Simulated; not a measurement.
Geometry optimisation: input, command and trajectory.

```yaml
crystal:
  lattice:
    - [3.1027955165, 0.0, 0.0]
    - [-1.5513977582, 2.68709974, 0.0]
    - [0.0, 0.0, 6.0253693451]
  atoms:
    - { symbol: Ta, position: [0.3333333333, 0.6666666667, 0.0312820972] }
    - { symbol: Ta, position: [0.6666666667, 0.3333333333, 0.5312820972] }
    - { symbol: "N", position: [0.3333333333, 0.6666666667, 0.3537179028] }
    - { symbol: "N", position: [0.6666666667, 0.3333333333, 0.8537179028] }
basis:
  ecutwfc: 500
kpoints:
  mp_grid: { grid: [18, 18, 8] }
hamiltonian:
  xc: r2scan
scf:
  occupations: { method: gaussian, width: 0.1 }
output:
  forces: true
  stress: true
  eigenvalues: true
  write_density: true
  write_potential: true
  elf: true
  volumetric_format: npy
relax:
  adjacent_minimum: "off"
  f_tol: 0.01
  max_steps: 30
  cell: { stress_tol: 0.1, fix: [volume] }
```

```bash
dft run input.yaml --threads 1 --pin off --max-ram 2560MiB --backend cpu --events-out ev --progress --plain --runs-dir out
```

Theory: DFT r2SCAN, scalar-relativistic, plane waves, PAW.

The volume is held at 0.97 times that of the relaxed cell.

Of 5 frames 4 are shown, positions in Å and forces in eV/Å; the SCF threshold varies from step to step. Steps run on the plane waves of an earlier cell, with a Pulay correction in the pressure. The basis is chosen afresh for the last frame, the zero of the energies, and at times for earlier ones too; energy and pressure step there, also at an unchanged geometry.

```xyz
4
Lattice="3.1028 0.0000 0.0000 -1.5514 2.6871 0.0000 0.0000 0.0000 6.0254" Properties=species:S:1:pos:R:3:forces:R:3 pbc="T T T" step=1 free_energy_over_end_meV_per_atom=0.73 pressure_GPa=8.83
Ta    0.0000    1.7914    0.1885    0.0000    0.0000   -0.0544
Ta    1.5514    0.8957    3.2012    0.0000    0.0000   -0.0544
N     0.0000    1.7914    2.1313    0.0000    0.0000    0.0544
N     1.5514    0.8957    5.1440    0.0000    0.0000    0.0544
4
Lattice="3.0919 0.0000 0.0000 -1.5460 2.6777 0.0000 0.0000 0.0000 6.0678" Properties=species:S:1:pos:R:3:forces:R:3 pbc="T T T" step=2 free_energy_over_end_meV_per_atom=0.01 pressure_GPa=8.15
Ta    0.0000    1.7851    0.1934    0.0000    0.0000    0.0276
Ta    1.5460    0.8926    3.2273    0.0000    0.0000    0.0276
N     0.0000    1.7851    2.1427    0.0000    0.0000   -0.0274
N     1.5460    0.8926    5.1767    0.0000    0.0000   -0.0274
4
Lattice="3.0926 0.0000 0.0000 -1.5463 2.6783 0.0000 0.0000 0.0000 6.0652" Properties=species:S:1:pos:R:3:forces:R:3 pbc="T T T" step=3 free_energy_over_end_meV_per_atom=0.00 pressure_GPa=8.20
Ta    0.0000    1.7855    0.1933    0.0000    0.0000    0.0122
Ta    1.5463    0.8928    3.2259    0.0000    0.0000    0.0122
N     0.0000    1.7855    2.1418    0.0000    0.0000   -0.0119
N     1.5463    0.8928    5.1744    0.0000    0.0000   -0.0119
4
Lattice="3.0926 0.0000 0.0000 -1.5463 2.6783 0.0000 0.0000 0.0000 6.0652" Properties=species:S:1:pos:R:3:forces:R:3 pbc="T T T" step=5 free_energy_over_end_meV_per_atom=0.00 pressure_GPa=8.20
Ta    0.0000    1.7855    0.1935    0.0000    0.0000    0.0028
Ta    1.5463    0.8928    3.2261    0.0000    0.0000    0.0028
N     0.0000    1.7855    2.1416    0.0000    0.0000   -0.0028
N     1.5463    0.8928    5.1742    0.0000    0.0000   -0.0028
```

Time: 92 s on 1 thread of Intel(R) Xeon(R) 6975P-C (Granite Rapids), on a shared host, peak memory 0.71 GiB.

Spin–orbit coupling is left out, which can shift energies with elements as heavy as these.